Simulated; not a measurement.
Crystal: YB2.

```xyz
3
Lattice="3.3042 0.0000 0.0000 -1.6521 2.8615 0.0000 0.0000 0.0000 3.8465" Properties=species:S:1:pos:R:3 pbc="T T T"
Y     0.0000    0.0000    0.0000
B     1.6521    0.9538    1.9232
B     0.0000    1.9077    1.9232
```

Base run:

* Program: an electronic-structure code
* Functional: PBE
* Potentials or basis: built-in PAW
* Cutoff: 420 eV (not typed: the program's choice for these potentials)
* k mesh: 9 × 9 × 7
* Occupations: gaussian, width 0.05 eV
* Spin: no spin polarisation

Its results: band gap on the k mesh none (metal or under the smearing width); pressure -0.4 GPa.

The run is repeated on the same cell with these changes: functional from PBE to LDA; occupations from gaussian, width 0.05 eV to gaussian, width 0.1 eV. What comes out?

Band gap on the k mesh none (metal or under the smearing width); pressure -7.8 GPa.

Caveats: the PAW data sets come from PBE, with cores solved anew for the run's functional, which leaves a small shift of forces and pressure (some runs).

Wall times with 3 atoms in the input: LDA single point, 0.79 s; PBE single point, 0.79 s. They ran on 2 threads of Arm Neoverse V1. Each time covers all that its run computed. The hosts were shared, so the times are rough. The program was a development build.
